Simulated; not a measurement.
## ZrOs (Pm-3m) under several functionals

Plane-wave DFT with scalar-relativistic PAW potentials. The same structure was relaxed (cell and atoms, symmetry kept) in separate runs at each level. No spin polarisation.

| level | cutoff (eV) | k mesh | V (Å³/atom) | a (Å) | B0 (GPa) |
| --- | --- | --- | --- | --- | --- |
| PBE+D3(BJ) | 420 | 14×14×14 | 17.206 | 3.253 | – |
| r2SCAN | 500 | 14×14×14 | 17.530 | 3.273 | 217 |
| PBE | 420 | 14×14×14 | 17.680 | 3.282 | 209 |

Question: Where does LDA (420 eV, k mesh 14×14×14) fall?

Answer: V (Å³/atom) 16.797, a (Å) 3.227. Its volume is the smallest of the set. The usual order of volumes, LDA < PBE, holds here (16.797, 17.680 Å³/atom). As a rule LDA overbinds; PBE's gradient term for exchange weakens bonds. Adding D3 to PBE changes the volume by -2.7 %; the term is attractive, so it pulls cells in. In metals the pairwise form ignores screening by the conduction electrons and often pulls in too far. r2SCAN lies 0.8 % under PBE in volume.

Spin–orbit coupling is left out, which can shift energies with elements as heavy as these.

Time and hardware: 15 of the runs behind this (inputs of 2 atoms) took 1.7 to 77 s of wall time each (median 13 s), on one thread of Arm Neoverse N1 or Arm Neoverse V1 (where recorded). Some hosts were shared with other jobs. The program was a development build.
